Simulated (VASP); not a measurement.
# FeCo (Pm-3m) in VASP: further runs, part 2 of 2

VASP 6.6.1. Earlier steps stand in the parts before.

### 3 Relaxation of cell and atoms, BLYP, collinear spin, ferromagnetic start

This run uses another cell than the first one, of 11.66 Å³/atom.

The input, INCAR:

```
PREC = Accurate
ENCUT = 600
EDIFF = 1E-6
ISMEAR = 0
SIGMA = 0.1
LREAL = False
LASPH = True
NELM = 150
ALGO = Normal
ISIF = 3
LWAVE = False
LCHARG = False
ISPIN = 2
MAGMOM = 4 3
LORBIT = 11
LMAXMIX = 4
GGA = B5
ALDAX = 1.0
AGGAX = 1.0
AGGAC = 1.0
ALDAC = 0.0
IBRION = 2
NSW = 80
EDIFFG = -0.005
```

The input, KPOINTS:

```
regular mesh
0
Gamma
  12 12 12
```

The input, POSCAR:

```
FeCo
1.0
    2.8570000000      0.0000000000      0.0000000000
    0.0000000000      2.8570000000      0.0000000000
    0.0000000000      0.0000000000      2.8570000000
Fe Co
1 1
Direct
    0.5000000000      0.5000000000      0.5000000000
    0.0000000000      0.0000000000      0.0000000000
```

Potentials or basis: VASP PAW PBE potentials, release 64 (Fe, Co).

Run with:

```bash
$ cat potpaw_PBE.64/Fe/POTCAR potpaw_PBE.64/Co/POTCAR > POTCAR
$ mpirun -np 1 vasp_std > vasp.out
```

OUTCAR:

```text
PREC = Accurate
   ENCUT = 600
   EDIFF = 1E-6
   ISMEAR = 0
   LREAL = False
   LASPH = True
   NELM = 150
   ISIF = 3
   ISPIN = 2
   LORBIT = 11
   GGA = B5
   IBRION = 2
   NSW = 80
   EDIFFG = -0.005

 ion  position               nearest neighbor table
   1  0.500  0.500  0.500-   2 2.47   2 2.47   2 2.47   2 2.47   2 2.47   2 2.47   2 2.47   2 2.47

   2  0.000  0.000  0.000-   1 2.47   1 2.47   1 2.47   1 2.47   1 2.47   1 2.47   1 2.47   1 2.47

  LATTYP: Found a simple cubic cell.
 ALAT       =     2.8570000000

  Lattice vectors:

 A1 = (   2.8570000000,   0.0000000000,   0.0000000000)
 A2 = (   0.0000000000,   2.8570000000,   0.0000000000)
 A3 = (   0.0000000000,   0.0000000000,   2.8570000000)

Analysis of symmetry for initial positions (statically):
=====================================================================
 Subroutine PRICEL returns:
 Original cell was already a primitive cell.

 Routine SETGRP: Setting up the symmetry group for a
 simple cubic supercell.

 Subroutine GETGRP returns: Found 48 space group operations
 (whereof 48 operations were pure point group operations)
 out of a pool of 48 trial point group operations.

The static configuration has the point symmetry O_h .

Analysis of symmetry for dynamics (positions and initial velocities):
=====================================================================
 Subroutine PRICEL returns:
 Original cell was already a primitive cell.

 Routine SETGRP: Setting up the symmetry group for a
 simple cubic supercell.

 Subroutine GETGRP returns: Found 48 space group operations
 (whereof 48 operations were pure point group operations)
 out of a pool of 48 trial point group operations.

The dynamic configuration has the point symmetry O_h .

Analysis of structural, dynamic, and magnetic symmetry:
=====================================================================
 Subroutine PRICEL returns:
 Original cell was already a primitive cell.

 Routine SETGRP: Setting up the symmetry group for a
 simple cubic supercell.

 Subroutine GETGRP returns: Found 48 space group operations
 (whereof 48 operations were pure point group operations)
 out of a pool of 48 trial point group operations.

The overall configuration has the point symmetry O_h .

 Subroutine INISYM returns: Found 48 space group operations
 (whereof 48 operations are pure point group operations),
 and found     1 'primitive' translations

----------------------------------------------------------------------------------------

                                     Primitive cell

  volume of cell :      23.3201

  direct lattice vectors                    reciprocal lattice vectors
     2.857000000  0.000000000  0.000000000     0.350017501  0.000000000  0.000000000
     0.000000000  2.857000000  0.000000000     0.000000000  0.350017501  0.000000000
     0.000000000  0.000000000  2.857000000     0.000000000  0.000000000  0.350017501

  length of vectors
     2.857000000  2.857000000  2.857000000     0.350017501  0.350017501  0.350017501

  position of ions in fractional coordinates (direct lattice)
     0.500000000  0.500000000  0.500000000
     0.000000000  0.000000000  0.000000000

[... 61 lines left out ...]
   dimension x,y,z NGX =    24 NGY =   24 NGZ =   24
   dimension x,y,z NGXF=    48 NGYF=   48 NGZF=   48
   ions per type =               1   1
   NGX,Y,Z   is equivalent  to a cutoff of  13.97, 13.97, 13.97 a.u.
   NGXF,Y,Z  is equivalent  to a cutoff of  27.93, 27.93, 27.93 a.u.
 SYSTEM =  unknown system
   PREC   = accura    normal or accurate (medium, high low for compatibility)
   ISTART =      0    job   : 0-new  1-cont  2-samecut
   ICHARG =      2    charge: 1-file 2-atom 10-const
   ISPIN  =      2    spin polarized calculation?
   LNONCOLLINEAR =      F non collinear calculations
   LSORBIT =      F    spin-orbit coupling
   LASPH  =      T    aspherical Exc in radial PAW
   ENCUT  =  600.0 eV  44.10 Ry    6.64 a.u.   5.71  5.71  5.71*2*pi/ulx,y,z
   NELM   =    150;   NELMIN=  2; NELMDL= -5     # of ELM steps
   EDIFF  = 0.1E-05   stopping-criterion for ELM
   LREAL  =      F    real-space projection
   EDIFFG = -.5E-02   stopping-criterion for IOM
   NSW    =     80    number of steps for IOM
   IBRION =      2    ionic relax: 0-MD 1-quasi-New 2-CG
   NFREE  =      1    steps in history (QN), initial steepest desc. (CG)
   ISIF   =      3    stress and relaxation
   ISYM   =      2    0-nonsym 1-usesym 2-fastsym
   POTIM  = 0.5000    time-step for ionic-motion
   TEBEG  =    0.0;   TEEND  =   0.0 temperature during run
   PSTRESS=    0.0 pullay stress
   NELECT =      17.0000    total number of electrons
   NUPDOWN=      -1.0000    fix difference up-down
   EMIN   =  10.00;   EMAX   =-10.00  energy-range for DOS
   EFERMI =   0.00;   METHOD = LEGACY
   ISMEAR =     0;   SIGMA  =   0.10  broadening in eV -4-tet -1-fermi 0-gaus
   EFERMI_NEDOS =   21; number of points for ismear=-14 and -15
   IALGO  =     38    algorithm
   IMIX   =      4    mixing-type and parameters
     AMIX     =   0.40;   BMIX     =  1.00
     AMIX_MAG =   1.60;   BMIX_MAG =  1.00
  volume/ion in A,a.u.               =      11.66        78.69
  Fermi-wavevector in a.u.,A,eV,Ry     =   1.473378  2.784281 29.536115  2.170843
  Thomas-Fermi vector in A             =   2.588279
   LORBIT       =     11    0 simple, 1 ext, 2 COOP (PROOUT), +10 PAW based schemes
   GGA     = B5    functional components
   LHFCALC =     F    Hartree Fock is set to
   AEXX    =    0.0000 exact exchange contribution
   IVDW    =     0    specifies the selected vdW correction
   LEPSILON=     F    determine dielectric tensor
   LRPA    =     F    only Hartree local field effects (RPA)
 conjugate gradient relaxation of ions
 spin polarized calculation
 Gauss-broadening in eV      SIGMA  =   0.10
  energy-cutoff  :      600.00
  volume of cell :       23.32
 maximum number of plane-waves:       804
 NGX is ok and might be reduce to    24
   NGX = 11   NGY = 11   NGZ = 11

--------------------------------------- Ionic step        1  -------------------------------------------

 number of electron      16.9999996 magnetization       4.4623730

 Free energy of the ion-electron system (eV)
  ---------------------------------------------------
  ext. energy  EPLUGINS =         0.00000000
  ---------------------------------------------------
  free energy    TOTEN  =       -13.35994977 eV

  energy without entropy =      -13.35176933  energy(sigma->0) =      -13.35585955

------------------------ aborting loop because EDIFF is reached ----------------------------------------

  FORCE on cell =-STRESS in cart. coord.  units (eV):
  Direction    XX          YY          ZZ          XY          YZ          ZX
  --------------------------------------------------------------------------------------
  -------------------------------------------------------------------------------------
  Total        0.7473706      0.7473706      0.7473706      0.0000000      0.0000000     -0.0000000
  in kB       51.3470949     51.3470949     51.3470949      0.0000000      0.0000000     -0.0000000
  external PRESSURE =      51.3470949 kB  Pullay stress =       0.0000000 kB
[... 95 lines left out ...]
--------------------------------------- Ionic step        4  -------------------------------------------

 number of electron      16.9999994 magnetization       4.4929392

 Free energy of the ion-electron system (eV)
  ---------------------------------------------------
  ext. energy  EPLUGINS =         0.00000000
  ---------------------------------------------------
  free energy    TOTEN  =       -13.37026476 eV

  energy without entropy =      -13.36237359  energy(sigma->0) =      -13.36631918

 E-fermi :   8.0876     XC(G=0): -12.2276

 val. band max:        8.0874008126   @ k =   0.2500   0.2500   0.0000
 cond. band min:       8.0899754924   @ k =   0.5000   0.4167   0.0000
 fundamental gap:      0.0025746799
 Fermi energy:         8.0875898134

 spin component 1

 k-point     1 :       0.0000    0.0000    0.0000
  band No.  band energies     occupation
      1      -0.5308      1.00000
      2       2.9753      1.00000
      3       2.9753      1.00000
      4       5.0741      1.00000
      5       5.0741      1.00000
      6       5.0741      1.00000
[... 435 lines left out ...]
      5       5.1524      1.00000
      6       5.7147      1.00000
[... 8 lines left out ...]
     15      24.0101      0.00000
     16      25.1271      0.00000

 [... further k-points ...]

 spin component 2

 k-point     1 :       0.0000    0.0000    0.0000
  band No.  band energies     occupation
      1      -0.3878      1.00000
      2       4.8226      1.00000
      3       4.8226      1.00000
      4       6.9082      1.00000
      5       6.9082      1.00000
      6       6.9082      1.00000
[... 476 lines left out ...]
  FREE ENERGIE OF THE ION-ELECTRON SYSTEM (eV)
  ---------------------------------------------------
  free  energy   TOTEN  =       -13.3702647579 eV

  energy  without entropy=      -13.3623735927  energy(sigma->0) =      -13.36631918

 reached required accuracy - stopping structural energy minimisation

 total charge

# of ion       s       p       d       tot
------------------------------------------
    1        0.457   0.475   6.187   7.119
    2        0.467   0.461   7.269   8.197
--------------------------------------------------
tot          0.924   0.936  13.456  15.317

 magnetization (x)

# of ion       s       p       d       tot
------------------------------------------
    1       -0.001  -0.042   2.809   2.767
    2       -0.011  -0.051   1.812   1.750
--------------------------------------------------
tot         -0.012  -0.092   4.621   4.517
```

OSZICAR:

```text
N       E                     dE             d eps       ncg     rms          rms(c)
DAV:   1     0.876513743175E+02    0.87651E+02   -0.87663E+03  5472   0.156E+03
[... 38 lines left out ...]
   3 F= -.13370268E+02 E0= -.13366323E+02  d E =-.103179E-01  mag=     4.4935
       N       E                     dE             d eps       ncg     rms          rms(c)
DAV:   1    -0.133703286631E+02   -0.60637E-04   -0.72670E-04  5408   0.484E-01    0.716E-02
DAV:   2    -0.133703897840E+02   -0.61121E-04   -0.86597E-04  6304   0.634E-01    0.168E-01
DAV:   3    -0.133702901963E+02    0.99588E-04   -0.88450E-04  6768   0.692E-01    0.833E-02
DAV:   4    -0.133702651693E+02    0.25027E-04   -0.74623E-05  7016   0.204E-01    0.178E-02
DAV:   5    -0.133702647579E+02    0.41139E-06   -0.37109E-06  4776   0.214E-02
   4 F= -.13370265E+02 E0= -.13366319E+02  d E =-.103150E-01  mag=     4.4931
```

CONTCAR:

```text
FeCo
   1.00000000000000
     2.8833235970453805    0.0000000000000000   -0.0000000000000000
     0.0000000000000000    2.8833235970453805    0.0000000000000000
     0.0000000000000000    0.0000000000000000    2.8833235970453805
  Fe              Co
     1     1
Direct
     0.5000000000000000    0.5000000000000000    0.5000000000000000
     0.0000000000000000    0.0000000000000000    0.0000000000000000

  0.00000000E+00  0.00000000E+00  0.00000000E+00
  0.00000000E+00  0.00000000E+00  0.00000000E+00
```

Run time: 4 min. Hardware: 1 thread of Intel Xeon 8259CL, shared host; peak memory 0.2 GiB.

Results:

```
Free energy                                           : -13.3703 eV
Relaxed volume                                        : 11.99 Å³/atom
Relaxed cell                                          : a = 2.883 Å, b = 2.883 Å, c = 2.883 Å, α = 90.00°, β = 90.00°, γ = 90.00°
Space group after relaxing (to 0.1 Å)                 : Pm-3m (No. 221)
Energy gained by relaxing                             : 5.2 meV/atom
Ionic steps                                           : 4
Pressure after relaxing                               : 0.0 GPa
Net moment                                            : 4.49 μB per cell
Site moments                                          : Fe +2.77; Co +1.75 μB
Valence electrons inside the program's atomic spheres : Fe 7.12; Co 8.20
```

Step by step:
```tsv
step	energy change (eV)	largest force (eV/Å)	pressure (GPa)	volume (Å³)
1	0.0000	0.0000	5.13	23.32
2	-0.0021	0.0000	-4.12	24.60
3	-0.0103	0.0000	-0.09	23.98
4	-0.0103	0.0000	0.05	23.97
```

Final structure:
```
CELL_PARAMETERS angstrom
2.88332 0.00000 0.00000
0.00000 2.88332 0.00000
0.00000 0.00000 2.88332
ATOMIC_POSITIONS crystal
Fe 0.50000 0.50000 0.50000
Co 0.00000 0.00000 0.00000
```

Caveat: the PAW data sets were made with another functional, which shifts forces and pressure a little. BLYP gives volumes clearly too large for solids.
